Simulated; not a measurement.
Space group R-3m:H (No. 166). a = 3.453 Å, b = 3.453 Å, c = 17.185 Å, α = 90.00°, β = 90.00°, γ = 120.00°
```
atom site symmetry x y z
  Ni    3a       -3m  0.0000  0.0000  0.0000
  Cl    6c        3m  0.3333  0.6667  0.9238
```

Equation of state of this NiCl₂ structure (not necessarily the ground state), with shape and atoms relaxed at each volume where symmetry leaves them free. Theory: DFT PBE+D3(BJ), scalar-relativistic, plane waves, PAW.

Cutoff 420 eV; k points 9×9×9 on the computed 3-atom cell (Γ-centred); Gaussian smearing, width 0.02 eV; collinear spin.

```tsv
V (Å³/atom)	E − E(largest V) (meV/atom)	P (GPa)	gap on mesh (eV)
17.353	22.53	5.21	0.85
17.945	6.92	3.32	0.92
18.536	-2.53	1.87	0.98
19.128	-7.30	0.78	1.03
19.720	-8.61	0.00	1.05
20.311	-7.50	-0.56	1.08
20.903	-4.86	-0.86	1.10
21.692	0.00	-1.06	1.12
```

Problem. Fit a third-order Birch–Murnaghan equation to E(V).

Solution. V0 = 19.72 Å³/atom, B0 = 21 GPa, B0' = 11.5. B0' is unusual or poorly fixed by this range.

 The cell holds one magnetic atom, so it can only be ferromagnetic; an antiferromagnetic order may lie lower. An atom lies near a switch of its D3 coefficient C6 between reference coordination numbers, so the dispersion energy changes steeply there and can make or shift the minimum.

Cost: 8 runs of about 9.6 core-minutes in all, on Arm Neoverse V1 (shared hosts).